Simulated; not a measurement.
**Co: changes ranked by their effect on the pressure**

```yaml
crystal:
  lattice:
    - [0.00000, 1.75666, 1.75666]
    - [1.75666, 0.00000, 1.75666]
    - [1.75666, 1.75666, 0.00000]
  atoms:
    - { symbol: Co, position: [0.00000, 0.00000, 0.00000] }
```

The cell is the one relaxed in the Materials Project (mp-102), not relaxed further here; entries there can be hypothetical.

Computed with an electronic-structure code, DFT, PBE, all-electron LAPW, scalar-relativistic.

Settings: a Γ-centred 18×18×18 k mesh, Fermi–Dirac smearing of 0.05 eV, basis error target 1 meV/atom, spin-polarised from start moments Co 2 μB.

In this reference run the pressure is 1.0 GPa (positive in compression). Each change below is made alone, on the same k mesh, with fractional coordinates held unless an atom is moved; x, y and z are the Cartesian axes.

Question: Order the changes by the shift of the pressure, most negative first.
A. volume scaled by 1.025
B. functional lda
C. no spin polarisation
D. volume scaled by 0.975
E. no relativity
F. functional r2scan

Answer: B (-18.2 GPa), C (-12.6 GPa), A (-5.0 GPa), F (-0.7 GPa), E (+3.9 GPa), D (+6.0 GPa).

Run times: 7 timed runs behind this took 11 to 79 s of wall time each (median 29 s), on one thread of Arm Neoverse V1 or Arm Neoverse V2. Launch command: `dft run input.yaml --threads 1 --pin off --max-ram 3072MiB --backend cpu --events-out ev --progress --plain --runs-dir out`. The hosts were shared, and the program was a development build.
